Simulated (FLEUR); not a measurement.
# Zn (P6_3/mmc) in FLEUR: a series of runs

Runs on Zn. Level: LDA. Tasks: equation of state.

All numbers are computed with FLEUR MaX-R8.1 (later development tree); they aren't measurements. Logs are shortened: lines on timing, memory, paths and dates and some standing lists are left out, and cuts for length are marked.

## Step 1: The structure

It takes space group P6_3/mmc (No. 194, hexagonal). Conventional cell: a = 2.670 Å, b = 2.670 Å, c = 4.966 Å, α = 90.00°, β = 90.00°, γ = 120.00°. Zn (site symmetry -6m2) is surrounded by 12 Zn at 2.67 to 2.92 Å.

## Step 2: Equation of state, LDA, 14.41 Å³/atom (volume scaled by 0.94)

File inp.xml:

```xml
<?xml version="1.0" encoding="UTF-8" standalone="no"?>
<fleurInput fleurInputVersion="0.39">
   <comment>
      Zn                                                                                                  
   </comment>
   <calculationSetup>
      <cutoffs Kmax="4.32" Gmax="13.4" GmaxXC="13.4" numbands="0"/>
      <scfLoop itmax="60" minDistance="0.00001" maxIterBroyd="15" imix="Anderson" alpha="0.05" precondParam="0.0" spinf="2.0" sdNocoIR="T"/>
      <coreElectrons ctail="T" frcor="F" kcrel="0" coretail_lmax="0"/>
      <xcFunctional name="vwn" relativisticCorrections="F"/>
      <magnetism jspins="1"/>
      <soc l_soc="F" theta="0.0" phi="0.0" spav="F"/>
      <expertModes spex="0" secvar="F"/>
      <geometryOptimization l_f="F" forcealpha="1.0" forcemix="BFGS" epsdisp="0.00001" epsforce="0.00001"/>
      <ldaU l_linMix="F" mixParam="0.05" spinf="1.0"/>
   </calculationSetup>
   <cell>
      <bzIntegration valenceElectrons="40.0" mode="hist" fermiSmearingEnergy="0.00183747">
         <kPointListSelection listName="default-1"/>
         <!-- k-points included here -->
         <xi:include xmlns:xi="http://www.w3.org/2001/XInclude" href="kpts.xml"> </xi:include>
      </bzIntegration>
      <!-- symmetry operations included here -->
      <xi:include xmlns:xi="http://www.w3.org/2001/XInclude" href="sym.xml"> </xi:include>
      <bulkLattice scale="0.9795861087">
         <bravaisMatrix>
            <row-1>    5.0455687526819997     0.0000000000000000     0.0000000000000000</row-1>
            <row-2>   -2.5227843763409998     4.3695907163551642     0.0000000000000000</row-2>
            <row-3>    0.0000000000000000     0.0000000000000000     9.3843799347635990</row-3>
         </bravaisMatrix>
      </bulkLattice>
   </cell>
   <atomSpecies>
      <species name="Zinc (Zn)" element="Zn" atomicNumber="30">
         <mtSphere radius="2.27" gridPoints="773" logIncrement="0.016"/>
         <atomicCutoffs lmax="9" lnonsphr="9"/>
         <electronConfig flipSpins="F">
            <coreConfig>(1s1/2) (2s1/2) (2p1/2) (2p3/2)</coreConfig>
            <valenceConfig>(3s1/2) (3p1/2) (3p3/2) (4s1/2) (3d3/2) (3d5/2)</valenceConfig>
         </electronConfig>
         <energyParameters s="4" p="4" d="3" f="4"/>
         <lo type="SCLO" l="0" n="3" eDeriv="0"/>
         <lo type="SCLO" l="1" n="3" eDeriv="0"/>
         <lo type="SCLO" l="1" n="3" eDeriv="1"/>
         <lo type="HELO" l="2" n="4" eDeriv="0"/>
         <lo type="HELO" l="2" n="4" eDeriv="1"/>
         <lo type="SCLO" l="3" n="4" eDeriv="2"/>
      </species>
   </atomSpecies>
   <atomGroups>
      <atomGroup species="Zinc (Zn)">
         <relPos label="                   1">-1.000/3.000 1.000/3.000 -1.000/4.000</relPos>
         <relPos label="                   2">1.000/3.000 -1.000/3.000 1.000/4.000</relPos>
         <force calculate="T" relaxXYZ="TTT"/>
      </atomGroup>
   </atomGroups>
   <output dos="F" band="F" slice="F">
      <checks vchk="F" cdinf="F"/>
      <bandDOS minEnergy="-.5*Htr" maxEnergy="0.5*Htr" sigma="0.015" storeEVData="T"/>
      <vacuumDOS vacdos="F" integ="F" star="F" nstars="0" locx1="0.0" locy1="0.0" locx2="0.0" locy2="0.0" nstm="0" tworkf="0.0"/>
      <unfoldingBand unfoldBand="F" supercellX="1" supercellY="1" supercellZ="1"/>
      <plotting iplot="0" polar="F">
         <plot TwoD="T" vec1="  1.0  0.0  0.0" vec2="  0.0  1.0  0.0" vec3="  0.0  0.0  1.0" zero="  0.0  0.0  0.0" file="plot"/>
      </plotting>
      <chargeDensitySlicing numkpt="0" minEigenval="0.0" maxEigenval="0.0" nnne="0" pallst="F"/>
      <specialOutput eonly="F"/>
      <moessbauerParams electricFieldGradient="T" isomerShift="T" coreHyperfine="T" valenceHyperfine="T"/>
      <magneticCircularDichroism mcd="F" energyLo="-10.0" energyUp="0.0"/>
   </output>
  <!-- We include the file relax.xml here to enable relaxations (see documentation) -->
  <xi:include xmlns:xi="http://www.w3.org/2001/XInclude" href="relax.xml"> <xi:fallback/> </xi:include>
</fleurInput>
```

Potentials or basis: all-electron, FLAPW.

Launch:

```
$ inpgen -f crystal.txt -profile fastHighL
$ # inp.xml edited to the form shown
$ fleur_MPI
```

Log:

```text
Welcome to FLEUR        (www.flapw.de)
      MaX-Release 8.1          (www.max-centre.eu)

 ========== k-point set info ==========
 Selected k-point list: default-1
 k-point list type: mesh
 11 x 11 x 6
 Number of k points: 64

 ------------Calculation Setup---------------------------
 Number of MPI-tasks      :            1
 Number of PE/node        :            1
 Number of OMP-threads    :            1
 Most efficient MPI parallelization for:
           1           2           4           8          16          32          64
 Additional eigenvalue parallelization possible
 Number of basis functions:          360
 Approximate size of matrices (H+S) per k-point:         0.002 GB
 --------------------------------------------------------
 Iteration:     1   Distance:      11.44805698 me/bohr^3
 Iteration:     2   Distance:       9.36855427 me/bohr^3
 Iteration:     3   Distance:       4.09589939 me/bohr^3
 Iteration:     4   Distance:       2.75100645 me/bohr^3
 Iteration:     5   Distance:       1.88035504 me/bohr^3
 Iteration:     6   Distance:       0.07696286 me/bohr^3
 Iteration:     7   Distance:       0.10361831 me/bohr^3
 Iteration:     8   Distance:       0.01256219 me/bohr^3
 Iteration:     9   Distance:       0.01579741 me/bohr^3
 Iteration:    10   Distance:       0.00102109 me/bohr^3
 Iteration:    11   Distance:       0.00034005 me/bohr^3
 Iteration:    12   Distance:       0.00004917 me/bohr^3
 Iteration:    13   Distance:       0.00000206 me/bohr^3

 ********************************************************************
 Run finished successfully
 Stop message:
   all done
 ********************************************************************
```

out.xml (last iteration):

```text
<iteration numberForCurrentRun="   13" overallNumber="   13">
         <energyParameters units="Htr">
            <atomicEP atomType="1" spin="1" branch="4s" branchLowest="-4.34" branchHighest="1.33" value="0.0859960964"/>
            <atomicEP atomType="1" spin="1" branch="4p" branchLowest="-2.67" branchHighest="1.96" value="0.2557379965"/>
            <atomicEP atomType="1" spin="1" branch="3d" branchLowest="-9.99" branchHighest="0.07" value="0.0081610433"/>
            <atomicEP atomType="1" spin="1" branch="4f" branchLowest="-9.99" branchHighest="3.60" value="0.5940011696"/>
            <loAtomicEP atomType="1" spin="1" branch="3s" branchLowest="-42.09" branchHighest="-4.34" value="-4.3380632134"/>
            <loAtomicEP atomType="1" spin="1" branch="3p" branchLowest="-36.48" branchHighest="-2.67" value="-2.6716783582"/>
            <loAtomicEP atomType="1" spin="1" branch="3p" branchLowest="-36.48" branchHighest="-2.67" value="-2.6716783582"/>
            <heloAtomicEP atomType="1" spin="1" branch="4d" branchLowest="2.32" branchHighest="2.32" value="2.3178295262"/>
            <heloAtomicEP atomType="1" spin="1" branch="4d" branchLowest="2.32" branchHighest="2.32" value="2.3178295262"/>
            <loAtomicEP atomType="1" spin="1" branch="4f" branchLowest="-9.99" branchHighest="3.60" value="0.5940038173"/>
         </energyParameters>
         <eigenvalues>
            <eigenvaluesAt spin="1" ikpt="1" k_x="0.00000000" k_y="0.00000000" k_z="0.00000000">
                      -4.3381863468       -4.3381402403       -2.6709374158       -2.6703481157       -2.6696114920
                      -2.6696114920       -2.6695458853       -2.6695458853       -0.1124650561       -0.0408192866
                      -0.0119627723       -0.0023369548       -0.0023369548       -0.0002998163       -0.0002998163
                       0.0131799052        0.0131799052        0.0216472382        0.0216472382        0.1435694252
                       0.1732794700        0.7962021143        0.9344060384        0.9459943318        0.9459943318
                       1.0051054368        1.0078440015        1.0078440015        1.0524187962        1.1900657415
                       1.1906525474
            </eigenvaluesAt>
            <eigenvaluesAt spin="1" ikpt="2" k_x="0.00000000" k_y="0.00000000" k_z="0.16666667">
                      -4.3381832822       -4.3381433277       -2.6708980802       -2.6703879473       -2.6696069026
                      -2.6696069026       -2.6695502142       -2.6695502142       -0.1060949217       -0.0417123145
                      -0.0118383771       -0.0024132661       -0.0024132661       -0.0005995177       -0.0005995176
                       0.0139633518        0.0139633518        0.0212498117        0.0212498117        0.0834016546
                       0.2475665531        0.7069276276        0.9523508176        0.9523508176        0.9970439692
                       1.0098989719        1.0098989719        1.0408450512        1.0468899829        1.1460952567
                       1.1460952567
[... 24 lines left out ...]
            <mtCharges spin="1">
               <mtCharge atomType="1" total="18.7265067" s="2.5816863" p="6.4418058" d="9.6930652" f="0.0081399"/>
            </mtCharges>
            <spinDependentCharge spin="1" total="40.0000000" interstitial="2.5469867" mtSpheres="37.4530133"/>
            <totalCharge value="40.0000000000"/>
         </valenceDensity>
         <coreStates atomType="     1" atomicNumber=" 30" spin="1" kinEnergy="   1573.2886403132" eigValSum="  -1000.9129761354" lostElectrons=" 0.000000">
            <state n="1" l="0" j="0.5" energy="-348.9099145862" weight="1.0000000000"/>
            <state n="2" l="0" j="0.5" energy="-42.0918146988" weight="1.0000000000"/>
            <state n="2" l="1" j="0.5" energy="-37.0685055269" weight="1.0000000000"/>
            <state n="2" l="1" j="1.5" energy="-36.1931266279" weight="2.0000000000"/>
         </coreStates>
         <allElectronCharges>
            <spinDependentCharge spin="1" total="60.0000000" interstitial="2.5469867" mtSpheres="57.4530133"/>
            <totalCharge value="60.0000000003"/>
         </allElectronCharges>
         <moessbauerParams unitsHFF="kG" unitsIS="e/bohr^3" unitsEFG="Htr/bohr^2">
            <coreIsomerShift atomType="1" isTotal="24742.90516">
               <shell n="1" l="0" isomerShift="22509.76269"/>
               <shell n="2" l="0" isomerShift="2216.29258"/>
               <shell n="2" l="1" isomerShift="16.84989"/>
            </coreIsomerShift>
            <isomerShift atomType="1" nucleusRadius="0.0000952" averageDensity="25086.55216"/>
            <electricFieldGradient atomType="1" VXX="-0.24054" VYY="-0.24054" VZZ="0.48108" asymParam="0.00000">
            </electricFieldGradient>
         </moessbauerParams>
         <totalEnergy                                    value="    -3586.9147830986" units="Htr">
            <sumOfEigenvalues                            value="    -2050.6768609463">
               <coreElectrons value="-2001.8259522708"/>
               <valenceElectrons value="-48.8509086756"/>
            </sumOfEigenvalues>
            <densityCoulombPotentialIntegral value="-5519.2176329468"/>
            <densityEffectivePotentialIntegral value="-5701.8507352945"/>
            <chargeDenXCDenIntegral value="-137.9222264725"/>
            <FockExchangeEnergyValence value="0.0000000000"/>
            <FockExchangeEnergyCore value="0.0000000000"/>
            <atomTypeDependentContributions atomType="1">
               <electronNucleiInteractionDifferentMTs value="4316.3741776937"/>
               <MadelungTerm value="-24.1834368072"/>
            </atomTypeDependentContributions>
            <tkbTimesEntropy value="0.0001689736"/>
            <freeEnergy value="-3586.9149520722"/>
            <extrapolationTo0K value="-3586.9148675854"/>
         </totalEnergy>
         <densityConvergence units="me/bohr^3">
            <chargeDensity spin="1" distance="0.0000020575"/>
         </densityConvergence>
      </iteration>
```

It took 68 s on 1 thread of Intel Xeon at 2.50GHz (Skylake/Cascade Lake), shared host; peak memory 0.06 GiB.

What came out:

```yaml
Free_energy: -97604.9282 eV
Band_gap_on_the_k_mesh: none (metal or under the smearing width)
Valence_electrons_inside_the_program's_atomic_spheres: Zn 18.73 (radii Zn 2.27 bohr)
```

## Step 3: Equation of state, LDA, 14.72 Å³/atom (volume scaled by 0.96)

inp.xml, as its differences from that of step 2:

```diff
@@ -24,3 +24,3 @@
       <xi:include xmlns:xi="http://www.w3.org/2001/XInclude" href="sym.xml"> </xi:include>
-      <bulkLattice scale="0.9795861087">
+      <bulkLattice scale="0.9864848297">
          <bravaisMatrix>
```

Potentials or basis: all-electron, FLAPW.

Launch:

```
$ inpgen -f crystal.txt -profile fastHighL
$ # inp.xml edited to the form shown
$ fleur_MPI
```

It took 67 s on 1 thread of Intel Xeon at 2.50GHz (Skylake/Cascade Lake), shared host; peak memory 0.06 GiB.

The run converged. Its results:

* Free energy: -97604.9054 eV
* Band gap on the k mesh: none (metal or under the smearing width)
* Valence electrons inside the program's atomic spheres: Zn 18.71 (radii Zn 2.27 bohr)

## Step 4: Equation of state, LDA, 15.33 Å³/atom

inp.xml, as its differences from that of step 3:

```diff
@@ -24,3 +24,3 @@
       <xi:include xmlns:xi="http://www.w3.org/2001/XInclude" href="sym.xml"> </xi:include>
-      <bulkLattice scale="0.9864848297">
+      <bulkLattice scale="1.0000000000">
          <bravaisMatrix>
```

Launch:

```
$ inpgen -f crystal.txt -profile fastHighL
$ # inp.xml edited to the form shown
$ fleur_MPI
```

Wall time 69 s (1 thread of Intel Xeon at 2.50GHz (Skylake/Cascade Lake), shared host); peak memory 0.06 GiB.

Results (log left out):

```yaml
Free_energy: -97604.8441 eV
Band_gap_on_the_k_mesh: none (metal or under the smearing width)
Valence_electrons_inside_the_program's_atomic_spheres: Zn 18.68 (radii Zn 2.27 bohr)
```

## Step 5: Equation of state, LDA, 15.94 Å³/atom (volume scaled by 1.04)

inp.xml, as its differences from that of step 4:

```diff
@@ -24,3 +24,3 @@
       <xi:include xmlns:xi="http://www.w3.org/2001/XInclude" href="sym.xml"> </xi:include>
-      <bulkLattice scale="1.0000000000">
+      <bulkLattice scale="1.0131594038">
          <bravaisMatrix>
```

Launch:

```
$ inpgen -f crystal.txt -profile fastHighL
$ # inp.xml edited to the form shown
$ fleur_MPI
```

It took 73 s on 1 thread of Intel Xeon at 2.50GHz (Skylake/Cascade Lake), shared host; peak memory 0.06 GiB.

It converged, with:

* Free energy: -97604.7665 eV
* Band gap on the k mesh: none (metal or under the smearing width)
* Valence electrons inside the program's atomic spheres: Zn 18.65 (radii Zn 2.27 bohr)

## Step 6: Equation of state, LDA, 16.25 Å³/atom (volume scaled by 1.06)

inp.xml, as its differences from that of step 5:

```diff
@@ -24,3 +24,3 @@
       <xi:include xmlns:xi="http://www.w3.org/2001/XInclude" href="sym.xml"> </xi:include>
-      <bulkLattice scale="1.0131594038">
+      <bulkLattice scale="1.0196128224">
          <bravaisMatrix>
```

Potentials or basis: all-electron, FLAPW.

Launch:

```
$ inpgen -f crystal.txt -profile fastHighL
$ # inp.xml edited to the form shown
$ fleur_MPI
```

Wall time 72 s (1 thread of Intel Xeon at 2.50GHz (Skylake/Cascade Lake), shared host); peak memory 0.06 GiB.

It converged, with:

```
Free energy                                           : -97604.7230 eV
Band gap on the k mesh                                : none (metal or under the smearing width)
Valence electrons inside the program's atomic spheres : Zn 18.64 (radii Zn 2.27 bohr)
```

## Step 7: Equation of state, LDA

Potentials or basis: all-electron, FLAPW.

This step only gathers the single runs of the series.

Results:

* Equilibrium volume: 13.62 Å³/atom (rough: see the caveat)
* Bulk modulus at fixed shape and positions: 107 GPa (rough)

Energy against volume, from the lowest point:
```tsv
volume (Å³/atom)	energy (meV/atom)
14.410	0.00
14.716	11.40
15.330	42.07
15.943	80.85
16.249	102.61
```

Caveat: the minimum lies near or beyond the end of the volumes run; the cell was scaled at fixed shape and fractional positions, which overstates the stiffness of a crystal with free parameters, most of all of layers and chains.
